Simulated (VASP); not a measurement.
A run of VASP 6.6.1 is set up as follows.

INCAR

```
PREC     = Accurate       # precision mode
ENCUT    = 600            # plane-wave cutoff, eV
EDIFF    = 1E-6           # SCF threshold, eV
ISMEAR   = -1             # smearing method
SIGMA    = 0.05           # smearing width, eV
LREAL    = F              # projectors in reciprocal space
LASPH    = T              # aspherical terms in the spheres
NELM     = 80             # most SCF steps
ALGO     = Normal         # electronic algorithm
ISIF     = 3              # what is computed and relaxed
LWAVE    = F              # write WAVECAR
LCHARG   = F              # write CHGCAR
GGA      = BO             # functional
LUSE_VDW = T            
AGGAC    = 0.0          
PARAM1   = 0.1833333333 
PARAM2   = 0.22         
IBRION   = 2              # ionic algorithm
NSW      = 40             # ionic steps
EDIFFG   = -0.02          # ionic threshold
```

Contents of KPOINTS:

```
regular mesh
0
Gamma
  7 7 7
```

The input POSCAR:

```
Al2O3
1.0
    2.3988000139      1.3849478338      4.4627087000
   -2.3988000139      1.3849478338      4.4627087000
    0.0000000000     -2.7698956675      4.4627087000
Al O
4 6
Direct
    0.6931981500      0.6931981500      0.6931981500
    0.3068018500      0.3068018500      0.3068018500
    0.5000000000      0.5000000000      0.5000000000
    0.0000000000      0.0000000000      0.0000000000
    0.1079725200      0.3960377100      0.7203614700
    0.2796385300      0.8920274800      0.6039622900
    0.6039622900      0.2796385300      0.8920274800
    0.3960377100      0.7203614700      0.1079725200
    0.7203614700      0.1079725200      0.3960377100
    0.8920274800      0.6039622900      0.2796385300
```

Potentials or basis: VASP PAW PBE potentials, release 64 (Al, O).

Run with:

```sh
$ cat potpaw_PBE.64/Al/POTCAR potpaw_PBE.64/O/POTCAR > POTCAR
$ mpirun -np 1 vasp_std > vasp.out
```

**Question.** Estimate the relaxed cell.

**Answer.** a = 5.289 Å, b = 5.289 Å, c = 5.289 Å, α = 54.43°, β = 54.43°, γ = 54.43°.

**Question.** What does it give for the band gap on the k mesh?

**Answer.** 5.92 eV, indirect (least direct gap 5.94 eV).

Step by step:
```csv
step,energy change (eV),largest force (eV/Å),pressure (GPa),volume (Å³)
1,0.0000,0.2069,5.65,88.96
2,0.0009,0.3076,-5.21,93.05
3,-0.0384,0.1396,0.02,90.96
4,-0.0400,0.0557,-0.07,91.06
5,-0.0400,0.0429,-0.08,91.07
6,-0.0404,0.0169,-0.03,91.03
```

Caveat: the PAW data sets were made with another functional, which shifts forces and pressure a little; an odd mesh through Γ misses points on the zone boundary, where band edges often lie.

Cost: the optB88-vdW cell relaxation behind this (10 atoms in its input) took 11 min of wall time on one MPI rank of Intel Xeon 6975P-C (Granite Rapids). The host was shared with other jobs, which can slow a run.
